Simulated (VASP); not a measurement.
A run of VASP 6.6.1 is set up as follows.

File INCAR:

```
  PREC = Accurate
  ENCUT = 550
  EDIFF = 1E-6
  ISMEAR = -1
  SIGMA = 0.05
  LREAL = False
  LASPH = True
  NELM = 60
  ALGO = Normal
  ISIF = 2
  LWAVE = False
  LCHARG = False
  GGA = PE
  NBANDS = 26
```

KPOINTS

```
regular mesh
0
Gamma
  7 7 4
```

The input POSCAR:

```
InAs
1.0
    4.3113997005      0.0000000000      0.0000000000
   -2.1556998503      3.7337816665      0.0000000000
    0.0000000000      0.0000000000      7.0887855800
In As
2 2
Direct
    0.3333333333      0.6666666667      0.0005881400
    0.6666666667      0.3333333333      0.5005881400
    0.3333333333      0.6666666667      0.3749118600
    0.6666666667      0.3333333333      0.8749118600
```

File KPOINTS_OPT:

```
path GMKGALHA,LM,KH
15
line-mode
reciprocal
 0.0000000000  0.0000000000  0.0000000000  G
 0.5000000000  0.0000000000  0.0000000000  M

 0.5000000000  0.0000000000  0.0000000000  M
 0.3333333333  0.3333333333  0.0000000000  K

 0.3333333333  0.3333333333  0.0000000000  K
 0.0000000000  0.0000000000  0.0000000000  G

 0.0000000000  0.0000000000  0.0000000000  G
 0.0000000000  0.0000000000  0.5000000000  A

 0.0000000000  0.0000000000  0.5000000000  A
 0.5000000000  0.0000000000  0.5000000000  L

 0.5000000000  0.0000000000  0.5000000000  L
 0.3333333333  0.3333333333  0.5000000000  H

 0.3333333333  0.3333333333  0.5000000000  H
 0.0000000000  0.0000000000  0.5000000000  A

 0.5000000000  0.0000000000  0.5000000000  L
 0.5000000000  0.0000000000  0.0000000000  M

 0.3333333333  0.3333333333  0.0000000000  K
 0.3333333333  0.3333333333  0.5000000000  H
```

Potentials or basis: VASP PAW PBE potentials, release 64 (In_d_GW, As_GW).

Command:

```bash
$ cat potpaw_PBE.64/In_d_GW/POTCAR potpaw_PBE.64/As_GW/POTCAR > POTCAR
$ mpirun -np 1 vasp_std > vasp.out
```

Task: Predict the band gap along the path.

Result: None (metal or under the smearing width).

Task: Predict the pressure.

Result: 2.0 GPa.

Task: Predict the largest force.

Result: 0.009 eV/Å.

Levels at the corners of the path, in eV from the Fermi level:
```csv
point,band 15,band 16,band 17,band 18,band 19,band 20,band 21,band 22
Γ,-1.03,-0.38,-0.12,-0.02,-0.02,0.64,3.72,3.72
M,-3.38,-2.27,-1.91,-1.01,1.60,2.00,3.58,4.59
M,-3.38,-2.27,-1.91,-1.01,1.60,2.00,3.58,4.59
K,-3.72,-2.49,-2.49,-2.26,2.54,3.98,3.98,5.83
K,-3.72,-2.49,-2.49,-2.26,2.54,3.98,3.98,5.83
Γ,-1.03,-0.38,-0.12,-0.02,-0.02,0.64,3.72,3.72
Γ,-1.03,-0.38,-0.12,-0.02,-0.02,0.64,3.72,3.72
A,-0.58,-0.58,-0.58,-0.58,1.18,1.18,4.35,4.35
A,-0.58,-0.58,-0.58,-0.58,1.18,1.18,4.35,4.35
L,-1.83,-1.83,-1.73,-1.73,1.36,1.36,3.11,3.11
L,-1.83,-1.83,-1.73,-1.73,1.36,1.36,3.11,3.11
H,-3.12,-3.12,-1.45,-1.45,2.07,2.07,4.55,4.55
H,-3.12,-3.12,-1.45,-1.45,2.07,2.07,4.55,4.55
A,-0.58,-0.58,-0.58,-0.58,1.18,1.18,4.35,4.35
L,-1.83,-1.83,-1.73,-1.73,1.36,1.36,3.11,3.11
M,-3.38,-2.27,-1.91,-1.01,1.60,2.00,3.58,4.59
K,-3.72,-2.49,-2.49,-2.26,2.54,3.98,3.98,5.83
H,-3.12,-3.12,-1.45,-1.45,2.07,2.07,4.55,4.55
```

Caveat: spin-orbit coupling is left out, which moves the levels of the heavy elements; this crystal is a semiconductor, whose small gap the functional closes, so the metal is an error of the method.

Time and hardware: the PBE band structure behind this (4 atoms in its input) took 4 min of wall time on one MPI rank of Intel Xeon 6975P-C (Granite Rapids). The host was shared, so the time is rough.
